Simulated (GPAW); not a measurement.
# SnO (P4/nmm) in GPAW: notebook, part 2 of 2

GPAW 26.7.0. Earlier steps stand in the parts before.

## (4) Band structure, PBEsol, spin-orbit coupling, no magnetisation

run.py

```python
import numpy as np
from ase import Atoms
from ase.dft.bandgap import bandgap
from ase.io import write
from ase.units import GPa
from gpaw import GPAW, PW, setup_paths
from gpaw.spinorbit import soc_eigenstates

setup_paths.insert(0, '.')

atoms = Atoms(['Sn', 'Sn', 'O', 'O'],
              cell=[[3.81369522, 0.0, 0.0],
                    [0.0, 3.81369522, 0.0],
                    [0.0, 0.0, 4.8869133]],
              scaled_positions=[[0.5, 0.0, 0.76462614],
                                [0.0, 0.5, 0.23537386],
                                [0.0, 0.0, 0.0],
                                [0.5, 0.5, 0.0]],
              pbc=True)

calc = GPAW(mode=PW(800),
            xc='PBEsol',
            kpts={'size': (7, 7, 6), 'gamma': True},
            occupations={'name': 'fermi-dirac', 'width': 0.05},
            nbands=33,
            convergence={'density': 1e-05, 'energy': 1e-05},
            maxiter=150,
            txt='gpaw.txt')
atoms.calc = calc
energy = atoms.get_potential_energy()
forces = atoms.get_forces()
stress = atoms.get_stress()
calc.write('gs.gpw')
write('result.traj', atoms)
print(f'Energy: {energy:.6f} eV')
print('Forces (eV/A):')
print(forces.round(4))
print('Stress (GPa):', (stress / GPa).round(3))
print('Fermi level:', round(calc.get_fermi_level(), 4), 'eV')
print(f'Gap: {bandgap(calc)[0]:.4f} eV, direct: {bandgap(calc, direct=True)[0]:.4f} eV')

path = atoms.cell.bandpath('GXMGZRAZ,XR,MA', npoints=60, eps=1e-4)
bs_calc = calc.fixed_density(kpts=path, symmetry='off', nbands=50,
                             convergence={'bands': 'CBM+6.0', 'eigenstates': 1e-6}, txt='bands.txt')
bs = bs_calc.band_structure()
bs.write('bs.json')
print(f'Gap on the path: {bandgap(bs_calc)[0]:.4f} eV')

soc = soc_eigenstates(bs_calc, theta=90, phi=45)
np.savetxt('soc_bands.dat', soc.eigenvalues(), fmt='%.4f')
mesh = soc_eigenstates('gs.gpw', theta=90, phi=45)
np.savetxt('soc_mesh.dat', mesh.eigenvalues(), fmt='%.4f')
print('Fermi level with spin-orbit coupling:', round(mesh.fermi_level, 4), 'eV')
```

Potentials or basis: PAW data sets generated in the run's folder for this functional, pw.

Command:

```
> gpaw-setup -f PBEsol O Sn
> OMP_NUM_THREADS=1 python run.py
```

gpaw.txt:

```text
__  _  _
 | _ |_)|_||  |
 |__||  | ||/\| - 26.7.0

Input parameters:
  mode=PW(ecut=800.0),
  convergence={'density': 1e-05, 'energy': 1e-05},
  kpts=MonkhorstPack(size=(7, 7, 6), gamma=True),
  maxiter=150,
  nbands=33,
  occupations=Occupations(name='fermi-dirac', width=0.05),
  xc=XC(name='PBEsol')

Diagonalizing LCAO Hamiltonian
Converting LCAO to pw mode
   .--------.
  /|        |
 * |        |
 | | Sn     |
 | |        |
 | |        |
 |Sn--------.
 |/    O   /
 O--------*

Atoms  # Å, Bohr magnetons
|   | symbol |        x |        y |        z |    initial magnetic moments |
|---|--------|----------|----------|----------|-----------------------------|
| 0 |     Sn | 1.906848 | 0.000000 | 3.736662 | ( 0.0000,  0.0000,  0.0000) |
| 1 |     Sn | 0.000000 | 1.906848 | 1.150252 | ( 0.0000,  0.0000,  0.0000) |
| 2 |      O | 0.000000 | 0.000000 | 0.000000 | ( 0.0000,  0.0000,  0.0000) |
| 3 |      O | 1.906848 | 1.906848 | 0.000000 | ( 0.0000,  0.0000,  0.0000) |

Unit cell  # Å
| periodic |        x |        y |        z |  lengths |    angles |
|----------|----------|----------|----------|----------|-----------|
|      yes | 3.813695 | 0.000000 | 0.000000 | 3.813695 | 90.000000 |
|      yes | 0.000000 | 3.813695 | 0.000000 | 3.813695 | 90.000000 |
|      yes | 0.000000 | 0.000000 | 4.886913 | 4.886913 | 90.000000 |

Number of symmetries: 8
Symmetry operations  # r_c * U_cc + t_c -> r_c
|   | kind |            matrix            |
|---|------|------------------------------|
| 0 |  E   |  1, 0, 0,  0, 1, 0,  0, 0, 1 |
| 1 |  σ   |  1, 0, 0,  0,-1, 0,  0, 0, 1 |
| 2 |  C2  |  0, 1, 0,  1, 0, 0,  0, 0,-1 |
| 3 |  S4  |  0, 1, 0, -1, 0, 0,  0, 0,-1 |
| 4 |  S4  |  0,-1, 0,  1, 0, 0,  0, 0,-1 |
| 5 |  C2  |  0,-1, 0, -1, 0, 0,  0, 0,-1 |
| 6 |  σ   | -1, 0, 0,  0, 1, 0,  0, 0, 1 |
| 7 |  C2  | -1, 0, 0,  0,-1, 0,  0, 0, 1 |

BZ-sampling:
  Number of BZ points: 294
  Number of IBZ points: 40

  Monkhorst-Pack size: [7, 7, 6]
  Monkhorst-Pack shift: [0.0, 0.0, 0.08333333333333333]

K-points  # in reciprocal-cell coordinates
|     |                                coordinates |     weight |
|-----|--------------------------------------------|------------|
|   0 | (  0.00000000,   0.00000000,   0.00000000) | 0.00340136 |
|   1 | (  0.00000000,   0.00000000,   0.16666667) | 0.00680272 |
|   2 | (  0.00000000,   0.00000000,   0.33333333) | 0.00680272 |
|   3 | (  0.00000000,   0.00000000,   0.50000000) | 0.00340136 |
|   4 | (  0.14285714,   0.00000000,   0.00000000) | 0.01360544 |
|   5 | (  0.14285714,   0.00000000,   0.16666667) | 0.02721088 |
[... 74 lines left out ...]
    |    s |        |       3.404 |    0.688 |
    |    p |        |      18.239 |    0.598 |
    |    d |        |       0.000 |    0.619 |

    Using partial waves for O as LCAO basis

Reference energy: -339939.740564  # eV

eigensolver:
  PPCG
  Converge bands: occupied
  niter=2

density mixing:
  MSR1-Mixer
  Pratt-step length: 0.05
  Maximum mixing coefficient: 0.75
  Old densities: 10
  SVD Regularization: 0.005
  Good broyden scale: 1.0
  Trust region scale: 1.0
  Backstep threshold: 4.0
  History deletion threshold: 6.0
  Fourier metric: weight=20.0, sigma=0.015

occupation numbers:
  Fermi-Dirac:
    width: 0.0500  # eV

poisson solver:
  ecut: 6400.0  # eV

xc functional:
  name: PBEsol with 2 nearest neighbor stencil

convergence criteria:
- Maximum integral of absolute [dens]ity change: 1e-05 electrons / valence electron
- Maximum [total energy] change in last 3 cyles: 1e-05 eV / valence electron
- Maximum integral of absolute [eigenst]ate change: 4e-08 eV^2 / valence electron
maximum number of iterations: 150

SCF iterations
|iter     | |      energy | eigst |  dens |
|---------|-|-------------|-------|-------|
|iter:   1| |  -28.175747 | +0.13 |       |
|iter:   2| |  -27.208958 | -1.55 | -1.03 |
|iter:   3| |  -25.151864 | -1.05 | -1.09 |
|iter:   4| |  -25.120550 | -2.94 | -1.56 |
|iter:   5| |  -25.113292 | -3.16 | -1.80 |
|iter:   6| |  -25.113506 | -4.34 | -2.60 |
|iter:   7| |  -25.113548c| -5.74 | -3.25 |
|iter:   8| |  -25.113554c| -6.19 | -3.79 |
|iter:   9| |  -25.113551c| -6.71 | -4.08 |
|iter:  10| |  -25.113551c| -8.40c| -4.81 |
|iter:  11| |  -25.113551c| -8.68c| -5.24c|

Converged in 11 steps
Energy contributions relative to reference atoms: (reference = -339939.740564)

Energy contributions:
  Kinetic:          32.065297
  Coulomb:         -31.514634
  Zero:              0.197862
  External:          0.000000
  Xc:              -25.861879
  Entropy:          -0.000393
  Spinorbit:         0.000000
  ----------------------------
  Free energy:     -25.113748
  Extrapolated:    -25.113551

dipole moment: (-23.564100, -23.564100, -27.455784)  # |e|*Ang

Fermi level: 6.662
Eigenvalues  # (at kpt = [0.000, 0.000, 0.000])
| band index |      eig [eV] | occ [0-2] |
|------------|---------------|-----------|
|          0 |       -15.412 |     2.000 |
|        ... |               |           |
|         12 |        -1.208 |     2.000 |
|         13 |        -0.105 |     2.000 |
|         14 |         0.189 |     2.000 |
|         15 |         0.189 |     2.000 |
|         16 |         3.015 |     2.000 |
|         17 |         3.301 |     2.000 |
[... 8 lines left out ...]
|         26 |        13.232 |     0.000 |
|         27 |        13.636 |     0.000 |
|        ... |               |           |
|         32 |        21.959 |     0.000 |

Gap: 0.359 eV
Transition (v -> c):
  (s=0, k=0, n=19, [0.00, 0.00, 0.00]) -> (s=0, k=36, n=20, [0.43, 0.43, 0.00])
Direct/indirect transitions are different
Direct gap: 1.950 eV
Transition at: (s=0, k=1, n=19, [0.00, 0.00, 0.17])

Forces  # eV/Ang
|       x |       y |        z |
|---------|---------|----------|
| 0.00000 | 0.00000 | -0.02192 |  # Sn   0
| 0.00000 | 0.00000 |  0.02192 |  # Sn   1
| 0.00000 | 0.00000 |  0.00000 |  # O    2
| 0.00000 | 0.00000 |  0.00000 |  # O    3

Stress tensor  # eV/Ang^3
|        x |        y |        z |
|----------|----------|----------|
| 0.008164 | 0.000000 | 0.000000 |
| 0.000000 | 0.008164 | 0.000000 |
| 0.000000 | 0.000000 | 0.006903 |

# Writing to gs.gpw (mode='')
```

stdout:

```text
Energy: -25.113551 eV
Forces (eV/A):
[[ 0.      0.     -0.0219]
 [ 0.      0.      0.0219]
 [ 0.      0.      0.    ]
 [ 0.      0.      0.    ]]
Stress (GPa): [1.308 1.308 1.106 0.    0.    0.   ]
Fermi level: 6.6619 eV
Gap: 0.3591 eV, direct: 1.9499 eV
Gap on the path: 0.0000 eV
Fermi level with spin-orbit coupling: 6.6579 eV
```

bands.txt:

```text
Diagonalizing LCAO Hamiltonian
Converting LCAO to pw mode
convergence criteria:
- Maximum integral of absolute [eigenst]ate change: 1e-06 eV^2 / valence electron
maximum number of iterations: 150

SCF iterations
|iter     | |      energy | eigst |  dens |
|---------|-|-------------|-------|-------|
|iter:   1| |             | +1.06 |       |
[... 27 lines left out ...]
         [0.4375    , 0.4375    , 0.        ],
         [0.375     , 0.375     , 0.        ],
         [0.3125    , 0.3125    , 0.        ],
         [0.25      , 0.25      , 0.        ],
         [0.1875    , 0.1875    , 0.        ],
[... 39 lines left out ...]
         [0.5       , 0.5       , 0.3       ],
         [0.5       , 0.5       , 0.4       ],
         [0.5       , 0.5       , 0.5       ]])),
  maxiter=150,
  nbands=50,
  occupations=Occupations(name='fermi-dirac', width=0.05),
  symmetry=Symmetry(point_group=False, time_reversal=False),
  xc=XC(name='PBEsol')
```

Results:

* Free energy: -25.1137 eV
* Pressure: -1.2 GPa
* Largest force: 0.022 eV/Å
* Band gap on the k mesh: 0.35 eV, indirect (least direct gap 1.93 eV)
* Band gap along the path: 0.11 eV, indirect (least direct gap 1.90 eV)

Forces on the atoms (eV/Å):
```
Sn   0.000  0.000 -0.022
Sn   0.000  0.000  0.022
O    0.000  0.000  0.000
O    0.000  0.000  0.000
```

Levels at the corners of the path, in eV from the valence-band top:
| point | band 36 | band 37 | band 38 | band 39 | band 40 | band 41 | band 42 | band 43 | band 44 | band 45 |
| --- | --- | --- | --- | --- | --- | --- | --- | --- | --- | --- |
| Γ | -3.23 | -3.15 | -3.15 | -0.01 | -0.01 | 1.95 | 1.95 | 4.03 | 4.03 | 4.58 |
| X | -4.87 | -2.67 | -2.67 | -2.67 | -2.67 | 3.09 | 3.09 | 3.09 | 3.09 | 5.65 |
| M | -2.52 | -1.86 | -1.86 | -1.86 | -1.86 | 0.11 | 0.11 | 0.11 | 0.11 | 4.37 |
| Γ | -3.23 | -3.15 | -3.15 | -0.01 | -0.01 | 1.95 | 1.95 | 4.03 | 4.03 | 4.58 |
| Z | -3.20 | -3.16 | -3.16 | -2.20 | -2.20 | 1.52 | 1.52 | 2.81 | 2.81 | 3.19 |
| R | -4.84 | -1.72 | -1.72 | -1.72 | -1.72 | 2.48 | 2.49 | 2.49 | 2.49 | 5.36 |
| A | -2.62 | -2.52 | -2.52 | -2.52 | -2.52 | 2.35 | 2.35 | 2.35 | 2.35 | 3.88 |
| Z | -3.20 | -3.16 | -3.16 | -2.20 | -2.20 | 1.52 | 1.52 | 2.81 | 2.81 | 3.19 |
| X | -4.87 | -2.67 | -2.67 | -2.67 | -2.67 | 3.09 | 3.09 | 3.09 | 3.09 | 5.65 |
| R | -4.84 | -1.72 | -1.72 | -1.72 | -1.72 | 2.48 | 2.49 | 2.49 | 2.49 | 5.36 |
| M | -2.52 | -1.86 | -1.86 | -1.86 | -1.86 | 0.11 | 0.11 | 0.11 | 0.11 | 4.37 |
| A | -2.62 | -2.52 | -2.52 | -2.52 | -2.52 | 2.35 | 2.35 | 2.35 | 2.35 | 3.88 |

Caveat: spin-orbit coupling was added after a scalar SCF, so levels and gaps hold it while energy, forces, pressure and moments don't; this program's spin-orbit splittings come out too wide for heavy elements; the mesh misses the band edges, which the band path finds closer together. A hybrid or GW would open this gap; PBEsol tends to underestimate it.

## (5) Overview

```tsv
task	level	potentials or basis	spin	k mesh	ranks	band path	band points	spin axis theta (degrees)	spin axis phi (degrees)	gap on the mesh (eV)	pressure (GPa)	largest force (eV/Å)
equation of state	r2SCAN	GPAW PAW data sets (gpaw-data 1.2.1), pw	off	6 × 6 × 5	4	-	-	-	-	-	-	-
band structure	PBEsol	PAW data sets generated in the run's folder for this functional, pw	off	7 × 7 × 6	-	GXMGZRAZ,XR,MA	60	-	-	0.36	-1.2	0.02
band structure	PBEsol	PAW data sets generated in the run's folder for this functional, pw	SOC, no magnetisation	7 × 7 × 6	-	GXMGZRAZ,XR,MA	60	90	45	0.35	-1.2	0.02
```

Alike in all rows: cell as given; cutoff (eV) 800; smearing fermi-dirac 0.05 eV.

Caveats: the mesh misses the band edges, which the band path finds closer together (some runs); the PAW data sets were made with another functional, which shifts forces and pressure a little (some runs); spin-orbit coupling is left out, which moves the levels of the heavy elements (some runs); spin-orbit coupling was added after a scalar SCF, so levels and gaps hold it while energy, forces, pressure and moments don't (some runs); this program's spin-orbit splittings come out too wide for heavy elements (some runs).

Total energies depend on the potentials used, so only differences within one code and one set of settings carry meaning.
